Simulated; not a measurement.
Pa:

```
Pa
1.0
    -1.96250    1.96250    1.61900
     1.96250   -1.96250    1.61900
     1.96250    1.96250   -1.61900
Pa
1
Direct
  0.00000 0.00000 0.00000
```

```yaml
Program: an electronic-structure code
Task: single point
Functional: PBE
Potentials_or_basis: all-electron LAPW, scalar-relativistic
Cutoff: 207 eV (chosen from the basis error)
Basis_error_allowed: 0.001 eV/atom
k_mesh: 11 × 11 × 11
Occupations: fermi-dirac, width 0.05 eV
Spin: no spin polarisation
```

On this cell: pressure -0.8 GPa; band gap on the k mesh none (metal or under the smearing width).

The same run follows on a disturbed copy (cell strained at random at fixed volume):

```xyz
1
Lattice="-1.9488 1.8970 1.5739 1.9781 -1.9804 1.7104 1.9455 1.9771 -1.6749" Properties=species:S:1:pos:R:3 pbc="T T T"
Pa   -0.0725   -0.0498   -0.0540
```

**Question.** What changes?

**Answer.** The energy (extrapolated to zero smearing) moves by +23.8 meV/atom; pressure -0.6 GPa; band gap on the k mesh none (metal or under the smearing width).

Stress tensor (GPa, compression positive):
```
 1.81 -0.14 -1.34
-0.14  0.81  3.25
-1.34  3.25 -4.37
```

Caveats: an open f shell can end in a state above the lowest; spin-orbit coupling is left out, which moves the levels of the heavy elements.

Of two timed runs behind this (PBE single point), the shorter took 10 s of wall time and the longer 50 s, on 2 threads of Arm Neoverse V2. Launch command: `dft run input.yaml --threads 2 --pin off --max-ram 5120MiB --backend cpu --events-out ev --progress --plain --runs-dir out`. The hosts were shared, so the times are rough. The program was a development build.
